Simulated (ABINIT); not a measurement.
Li2S:

```
CELL_PARAMETERS angstrom
0.00000 2.84450 2.84450
2.84450 0.00000 2.84450
2.84450 2.84450 0.00000
ATOMIC_POSITIONS crystal
S 0.00000 0.00000 0.00000
Li 0.75000 0.75000 0.75000
Li 0.25000 0.25000 0.25000
```

Base run:

- Program: ABINIT 10.8.3 (patched build)
- Functional: revPBE
- Potentials or basis: JTH PAW PBE v2.0
- Cutoff: 544 eV
- k mesh: 8 × 8 × 8
- Occupations: fermi-dirac, width 0.05 eV
- Spin: no spin polarisation

Its results: band gap on the k mesh 3.50 eV, indirect (least direct gap 4.41 eV); pressure 1.5 GPa.

Question: After a change of settings the same cell gave: band gap on the k mesh 3.21 eV, indirect (least direct gap 4.11 eV); pressure -1.1 GPa. Which change was it?
A. functional from revPBE to PBEsol
B. functional from revPBE to PBE
C. functional from revPBE to HCTH407
D. functional from revPBE to LDA; potentials or basis from JTH PAW PBE v2.0 to JTH PAW LDA v2.0

Answer: A.

PBEsol binds more tightly than revPBE, so the same cell stands under less pressure.

Caveats: the PAW data sets were made with another functional, which shifts forces and pressure a little.

Not every run made on this cell is shown here.

Time and hardware: 14 timed runs behind this (inputs of 3 atoms) needed 6.5 s to 2.6 min of wall time each (median 45 s), on 1 to 4 threads or MPI ranks of various Arm Neoverse and Intel Xeon processors. The hosts were shared with other jobs.
